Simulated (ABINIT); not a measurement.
# SnSeS (P3m1) in ABINIT: notebook

The runs below take SnSeS through relaxation of cell and atoms, single point, with PBEsol, LDA, LDA-PZ.

Everything below comes from runs of ABINIT 10.8.3 (patched build). Logs are shortened: lines on timing, memory, paths and dates and some standing lists are left out, and cuts for length are marked. The log counts tension as positive stress, the text compression.

## (1) The structure

Symmetry: P3m1, No. 156, trigonal system. Conventional cell: a = 3.760 Å, b = 3.760 Å, c = 6.364 Å, α = 90.00°, β = 90.00°, γ = 120.00°. Around Sn (site symmetry 3m) lie 3 S at 2.61 Å and 3 Se at 2.69 Å. Se (site symmetry 3m) has 3 Sn at 2.69 Å as nearest neighbours. S (site symmetry 3m) has 3 Sn at 2.61 Å as nearest neighbours.

The cell comes from a database or a generator and needn't be the stable form of this composition.

## (2) Relaxation of cell and atoms, PBEsol

Input file run.abi:

```
# Pseudopotentials
pp_dirpath "./"
pseudos "Sn.upf, Se.upf, S.upf"

# Structure
acell 7.105753295 7.1057532949 12.0262643192
rprim
     1.0000000000     0.0000000000     0.0000000000
    -0.5000000000     0.8660254038     0.0000000000
     0.0000000000     0.0000000000     1.0000000000
ntypat 3
znucl 50 34 16
natom 3
typat 1 2 3
chkprim 0
chksymtnons 0
tolsym 1.0e-6
xred
            1/3            2/3   0.0076460600
            0.0            0.0   0.7577104000
            2/3            1/3   0.2346445400

# Plane-wave basis
ecut 1170.089609 eV
ecutsm 0.5

# k points
kptopt 1
ngkpt 6 6 3
nshiftk 1
shiftk 0.0 0.0 0.0

# Exchange and correlation
ixc -116133

# Bands and occupations
nband 22
occopt 3
tsmear 0.00183747

# SCF cycle
nstep 80
tolvrs 1.0e-12

# Output
iomode 3
prteig 0
prtebands 0
prtwf 0
prtden 0

# Relaxation
ionmov 2
optcell 2
ntime 50
tolmxf 2.0e-5
dilatmx 1.08
```

Potentials or basis: PseudoDojo NC SR PBEsol v0.4.1 standard.

Command:

```bash
$ mpirun --bind-to none -np 4 abinit run.abi > log 2>&1
```

run.abo:

```text
.Version 10.8.3 of ABINIT
 Symmetries : space group P3 m 1 (#156); Bravais hP (primitive hexag.)
================================================================================
 Values of the parameters that define the memory need of the present run
     intxc =       0    ionmov =       2      iscf =       7    lmnmax =       6
     lnmax =       6     mgfft =      80  mpssoang =       3    mqgrid =    3835
     natom =       3  nloc_mem =       1    nspden =       1   nspinor =       1
    nsppol =       1      nsym =       6    n1xccc =    2501    ntypat =       3
    occopt =       3   xclevel =       2
       mpw =        8935          nfft =      184320          nkpt =          17
================================================================================
================================================================================

--------------------------------------------------------------------------------
------------- Echo of variables that govern the present computation ------------
--------------------------------------------------------------------------------
 -outvars: echo values of preprocessed input variables --------
            acell      7.1057532950E+00  7.1057532949E+00  1.2026264319E+01 Bohr
              amu      1.18710000E+02  7.89600000E+01  3.20660000E+01
          chkprim           0
      chksymtnons           0
          dilatmx      1.08000000E+00
             ecut      4.30000000E+01 Hartree
           ecutsm      5.00000000E-01 Hartree
           ionmov           2
              ixc     -116133
         kptrlatt        6    0    0      0    6    0      0    0    3
          kptrlen      3.60787930E+01
            natom           3
            nband          22
            ngfft          48      48      80
             nkpt          17
            nstep          80
             nsym           6
            ntime          50
           ntypat           3
           occopt           3
          optcell           2
           prtden           0
        prtebands           0
           prteig           0
            prtwf           0
            rprim      1.0000000000E+00  0.0000000000E+00  0.0000000000E+00
                      -5.0000000000E-01  8.6602540380E-01  0.0000000000E+00
                       0.0000000000E+00  0.0000000000E+00  1.0000000000E+00
          spgroup         156
           tolmxf      2.00000000E-05
           tolsym      1.00000000E-06
           tolvrs      1.00000000E-12
           tsmear      1.83747000E-03 Hartree
            typat      1  2  3
           xangst      1.7639041834E-11  2.1709540454E+00  4.8659717035E-02
                       0.0000000000E+00  0.0000000000E+00  4.8220879327E+00
                       1.8801013537E+00  1.0854770227E+00  1.4932837200E+00
            xcart      3.3332958190E-11  4.1025085777E+00  9.1953538560E-02
                       0.0000000000E+00  0.0000000000E+00  9.1124255478E+00
                       3.5528766475E+00  2.0512542888E+00  2.8218972591E+00
             xred      3.3333333333E-01  6.6666666667E-01  7.6460600000E-03
                       0.0000000000E+00  0.0000000000E+00  7.5771040000E-01
                       6.6666666667E-01  3.3333333333E-01  2.3464454000E-01
            znucl       50.00000   34.00000   16.00000

================================================================================

 chkinp: Checking input parameters for consistency.

================================================================================
== DATASET  1 ==================================================================

--- !DatasetInfo
iteration_state: {dtset: 1, }
dimensions: {natom: 3, nkpt: 17, mband: 22, nsppol: 1, nspinor: 1, nspden: 1, mpw: 8935, }
cutoff_energies: {ecut:  43.0, pawecutdg:  -1.0, }
electrons: {nelect:   3.60000000E+01, charge:   0.00000000E+00, occopt:   3.00000000E+00, tsmear:   1.83747000E-03, }
meta: {optdriver: 0, ionmov: 2, optcell: 2, iscf: 7, paral_kgb: 0, }
...

 Real(R)+Recip(G) space primitive vectors, cartesian coordinates (Bohr,Bohr^-1):
 R(1)=  7.1057533  0.0000000  0.0000000  G(1)=  0.1407310  0.0812511  0.0000000
 R(2)= -3.5528766  6.1537629  0.0000000  G(2)=  0.0000000  0.1625022  0.0000000
 R(3)=  0.0000000  0.0000000 12.0262643  G(3)=  0.0000000  0.0000000  0.0831513
 Unit cell volume ucvol=  5.2587391E+02 bohr^3
 Angles (23,13,12)=  9.00000000E+01  9.00000000E+01  1.20000000E+02 degrees

 getcut: wavevector=  0.0000  0.0000  0.0000  ngfft=  48  48  80
         ecut(hartree)=     50.155   => boxcut(ratio)=   2.08659

--- Pseudopotential description ------------------------------------------------
- pspini: atom type   1  psp file is ./Sn.upf
  50.00000  14.00000  180301                  znucl, zion, pspdat
12 -116133 2 -1 1628                          pspcod,pspxc,lmax,lloc,mmax
     nproj     2     2     2

- pspini: atom type   2  psp file is ./Se.upf
  34.00000  16.00000  180301                  znucl, zion, pspdat
12 -116133 2 -1 1198                          pspcod,pspxc,lmax,lloc,mmax
     nproj     2     2     2

- pspini: atom type   3  psp file is ./S.upf
  16.00000   6.00000  180301                  znucl, zion, pspdat
12 -116133 2 -1 1146                          pspcod,pspxc,lmax,lloc,mmax
     nproj     2     2     2

   2.53234380E+03                                ecore*ucvol(ha*bohr**3)
--------------------------------------------------------------------------------

================================================================================

=== [ionmov= 2] Broyden-Fletcher-Goldfarb-Shanno method (forces)
================================================================================

--- Iteration: ( 1/50) Internal Cycle: (1/1)
--------------------------------------------------------------------------------

---SELF-CONSISTENT-FIELD CONVERGENCE--------------------------------------------
[... 1524 lines left out ...]
 Difference of energy with previous step (new-old):
           Absolute (Ha)=-1.83418E-08
           Relative     =-8.70124E-11

 At Broyd/MD step  14, gradients are converged :
  max grad (force/stress) = 1.1227E-05 < tolmxf= 2.0000E-05 ha/bohr (free atoms)

================================================================================

 ----iterations are completed or convergence reached----

 Mean square residual over all n,k,spin=   23.204E-15; max=  29.475E-13
 reduced coordinates (array xred) for    3 atoms
       0.333333333333      0.666666666667      0.007760993223
       0.000000000000      0.000000000000      0.747838533588
       0.666666666667      0.333333333333      0.244401473189
 rms dE/dt=  4.8691E-05; max dE/dt=  1.1670E-04; dE/dt below (all hartree)
    1       0.000000000000      0.000000000000     -0.000017408827
    2       0.000000000000      0.000000000000      0.000116703903
    3       0.000000000000      0.000000000000     -0.000086108279

 cartesian coordinates (angstrom) at end:
    1      0.00000000001755     2.15953081140344     0.04780822001804
    2      0.00000000000000     0.00000000000000     4.60673371594309
    3      1.87020854293209     1.07976540570172     1.50552887581589

 cartesian forces (hartree/bohr) at end:
    1     -0.00000000000000    -0.00000000000000     0.00000187309812
    2     -0.00000000000000    -0.00000000000000    -0.00000964778756
    3     -0.00000000000000    -0.00000000000000     0.00000777468944
 frms,max,avg= 4.1771082E-06 9.6477876E-06   0.000E+00  0.000E+00 -3.776E-07 h/b

 cartesian forces (eV/Angstrom) at end:
    1     -0.00000000000000    -0.00000000000000     0.00009631857799
    2     -0.00000000000000    -0.00000000000000    -0.00049610918327
    3     -0.00000000000000    -0.00000000000000     0.00039979060528
 frms,max,avg= 2.1479554E-04 4.9610918E-04   0.000E+00  0.000E+00 -1.942E-05 e/A
 length scales=  7.068363888916  7.068363888912 11.640835109622 bohr
              =  3.740417085847  3.740417085844  6.160064651712 angstroms
 Fermi (or HOMO) energy (hartree) =   0.14273   Average Vxc (hartree)=  -0.36567
 Eigenvalues (hartree) for nkpt=  17  k points:
 kpt#   1, nband= 22, wtk=  0.00926, kpt=  0.0000  0.0000  0.0000 (reduced coord)
  -1.58941   -1.58941   -1.58841   -1.58841   -1.58806   -0.64893   -0.64893   -0.64755
  -0.64684   -0.64684   -0.38114   -0.31519   -0.09195    0.09238    0.09238    0.11886
   0.12464    0.12464    0.17198    0.24538    0.30599    0.30599
      occupation numbers for kpt#   1
   2.00000    2.00000    2.00000    2.00000    2.00000    2.00000    2.00000    2.00000
   2.00000    2.00000    2.00000    2.00000    2.00000    2.00000    2.00000    2.00000
   1.99989    1.99989    0.00000    0.00000    0.00000    0.00000
 prteigrs : prtvol=0 or 1, do not print more k-points.

--- !EnergyTerms
iteration_state     : {dtset: 1, itime: 14, icycle: 1, }
comment             : Components of total free energy in Hartree
kinetic             :  1.29394638476310E+02
hartree             :  6.81571636117178E+01
xc                  : -4.89634782976419E+01
Ewald energy        : -1.07894249078382E+02
psp_core            :  5.02770858964254E+00
local_psp           : -1.83125486583200E+02
non_local_psp       : -7.33919589022623E+01
internal            : -2.10795662183816E+02
'-kT*entropy'       : -1.06095896057616E-06
total_energy        : -2.10795663244775E+02
total_energy_eV     : -5.73604221153132E+03
band_energy         : -2.33379540979470E+01
...

 rms coord change=  4.6268E-03   atom, delta coord (reduced):
     1        0.000000000000      0.000000000000      0.000114933223
     2        0.000000000000      0.000000000000     -0.009871866412
     3        0.000000000000      0.000000000000      0.009756933189

 Cartesian components of stress tensor (hartree/bohr^3)
  sigma(1 1)= -7.74799041E-08  sigma(3 2)=  0.00000000E+00
  sigma(2 2)= -7.74799819E-08  sigma(3 1)=  0.00000000E+00
  sigma(3 3)= -1.12265759E-07  sigma(2 1)= -8.11042865E-14

-Cartesian components of stress tensor (GPa)         [Pressure=  2.6207E-03 GPa]
- sigma(1 1)= -2.27953748E-03  sigma(3 2)=  0.00000000E+00
- sigma(2 2)= -2.27953977E-03  sigma(3 1)=  0.00000000E+00
- sigma(3 3)= -3.30297266E-03  sigma(2 1)= -2.38617049E-09

== END DATASET(S) ==============================================================
================================================================================

 -outvars: echo values of variables after computation  --------
            acell      7.0683638889E+00  7.0683638889E+00  1.1640835110E+01 Bohr
           etotal     -2.1079566324E+02
            fcart     -0.0000000000E+00 -0.0000000000E+00  1.8730981201E-06
                      -0.0000000000E+00 -0.0000000000E+00 -9.6477875605E-06
                      -0.0000000000E+00 -0.0000000000E+00  7.7746894404E-06
            rprim      1.0000000000E+00  0.0000000000E+00  0.0000000000E+00
                      -4.9999999999E-01  8.6602540379E-01  0.0000000000E+00
                       0.0000000000E+00  0.0000000000E+00  1.0000000000E+00
           strten     -7.7479904114E-08 -7.7479981890E-08 -1.1226575888E-07
                       0.0000000000E+00  0.0000000000E+00 -8.1104286497E-14
           xangst      1.7546139218E-11  2.1595308114E+00  4.7808220018E-02
                       4.5557319640E-29  2.6302530757E-29  4.6067337159E+00
                       1.8702085429E+00  1.0797654057E+00  1.5055288758E+00
             xred      3.3333333333E-01  6.6666666667E-01  7.7609932235E-03
                       1.6239657626E-29  8.1198288129E-30  7.4783853359E-01
                       6.6666666667E-01  3.3333333333E-01  2.4440147319E-01
 Calculation completed.
```

Wall time 18 min (4 MPI ranks of AMD EPYC 7R43 (Zen 3), shared host); peak memory 0.48 GiB.

What came out:

```
Free energy                            : -5736.0422 eV
Relaxed volume                         : 24.88 Å³/atom
Relaxed cell                           : a = 3.740 Å, b = 3.740 Å, c = 6.160 Å, α = 90.00°, β = 90.00°, γ = 120.00°
Space group after relaxing (to 0.05 Å) : P3m1 (No. 156)
Energy gained by relaxing              : 2.0 meV/atom
Ionic steps                            : 14
Pressure after relaxing                : 0.0 GPa
Band gap on the k mesh                 : 0.85 eV, indirect (least direct gap 1.29 eV)
```

The path:
| step | energy change (eV) | largest force (eV/Å) | pressure (GPa) | volume (Å³) |
| --- | --- | --- | --- | --- |
| 1 | 0.0000 | 0.0684 | -0.46 | 77.93 |
| 2 | -0.0005 | 0.0694 | -0.38 | 77.82 |
| 3 | -0.0027 | 0.0763 | 0.14 | 76.98 |
| 4 | -0.0028 | 0.0641 | 0.11 | 76.97 |
| 5 | -0.0031 | 0.0121 | -0.07 | 76.98 |
| 6 | -0.0031 | 0.0085 | -0.09 | 76.97 |
| 7 | -0.0038 | 0.0379 | -0.27 | 76.60 |
| 8 | -0.0046 | 0.0685 | -0.36 | 75.93 |
| 9 | -0.0055 | 0.0725 | -0.28 | 74.93 |
| 10 | -0.0058 | 0.0425 | -0.13 | 74.67 |
| 11 | -0.0059 | 0.0198 | -0.01 | 74.67 |
| 12 | -0.0060 | 0.0146 | 0.01 | 74.65 |
| 13 | -0.0060 | 0.0030 | 0.01 | 74.63 |
| 14 | -0.0060 | 0.0005 | 0.00 | 74.64 |

Final structure:
```
Sn Se S
1.0
     3.74042    0.00000    0.00000
    -1.87021    3.23930    0.00000
     0.00000    0.00000    6.16006
Sn Se S
1 1 1
Direct
  0.33333 0.66667 0.00776
  0.00000 0.00000 0.74784
  0.66667 0.33333 0.24440
```

Caveat: spin-orbit coupling is left out, which moves the levels of the heavy elements; an odd mesh through Γ misses points on the zone boundary, where band edges often lie; this functional lacks dispersion, which binds the layers, so the pressure and a relaxed spacing across them are unreliable.

(Part 1 of 3 ends here.)
